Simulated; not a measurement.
A plane-wave DFT run (scalar-relativistic PAW potentials unless the input names others): input and command.

```yaml
crystal:
  lattice:
    - [2.4647381471, 0.0, 0.0]
    - [-1.2323690736, 2.1345258491, 0.0]
    - [0.0, 0.0, 3.6744491784]
  atoms:
    - { symbol: C, position: [0.3333333333, 0.6666666667, 0.0] }
    - { symbol: C, position: [0.6666666667, 0.3333333333, 0.0] }
basis:
  ecutwfc: 420
kpoints:
  mp_grid: { grid: [24, 24, 14] }
hamiltonian:
  xc: pbe
  dispersion: d3bj
  pseudopotentials: { kind: nc }
scf:
  occupations: { method: gaussian, width: 0.1 }
  max_iter: 60
output:
  forces: true
  eigenvalues: true
  stress: true
magnetization:
  spin_polarized: true
  spin_orbit: true
```

```bash
dft run input.yaml --threads 1 --pin off --max-ram 2560MiB --backend cpu --events-out ev --progress --plain --runs-dir out
```

What is wrong with this input?

The program refuses it, because of spin-orbit coupling on scalar files and without noncollinear: true (magnetization: not typed → {"spin_polarized": true, "spin_orbit": true}; hamiltonian.pseudopotentials: not typed → {"kind": "nc"}). Without those keys it is accepted.

Abridged log:
```
Error: 2 input errors — fix all and re-run
  1. inconsistent input (magnetization.spin_orbit, magnetization.noncollinear): true requires noncollinear: true — spin–orbit coupling acts on 2-spinor wavefunctions; set both flags
  2. inconsistent input (magnetization.spin_orbit, hamiltonian.pseudopotentials.kind): true requires a fully-relativistic hamiltonian.pseudopotentials.kind (nc_fr or paw_fr), or kind: all_electron without datasets and paw, which then solves Dirac's equation on LAPW. paw_fr resolves this project's PAW files (source: dft) by j as it reads them
```